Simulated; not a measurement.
Si:

```xyz
2
Lattice="0.0000 2.7219 2.7219 2.7219 0.0000 2.7219 2.7219 2.7219 0.0000" Properties=species:S:1:pos:R:3 pbc="T T T"
Si    2.7219    2.7219    2.7219
Si    4.0828    4.0828    4.0828
```

Base run:

```yaml
Program: an electronic-structure code
Functional: revPBE
Potentials_or_basis: built-in PAW
Cutoff: "420 eV (not typed: the program's choice for these potentials)"
k_mesh: 8 × 8 × 8
Occupations: fermi-dirac, width 0.05 eV
Spin: no spin polarisation
```

Its results: band gap on the k mesh 0.67 eV, indirect (least direct gap 2.56 eV); pressure 2.5 GPa.

Q: The run is repeated on the same cell with these changes: functional from revPBE to PBE; potentials or basis from built-in PAW to SPMS NC; cutoff from 420 eV (not typed: the program's choice for these potentials) to 408 eV (not typed: the program's choice for these potentials). What comes out?

A: Band gap on the k mesh 0.62 eV, indirect (least direct gap 2.55 eV); pressure 1.3 GPa.

Caveats: the PAW data sets come from PBE, with cores solved anew for the run's functional, which leaves a small shift of forces and pressure (some runs).

A k mesh can miss the band edges.

Wall time of the runs with 2 atoms in the input: PBE band structure, 0.36 s; revPBE band structure, 0.46 s. They ran on 2 threads of AMD EPYC 9B45 (Zen 5). This isn't a like-for-like benchmark. The hosts were shared, and the program was a development build.
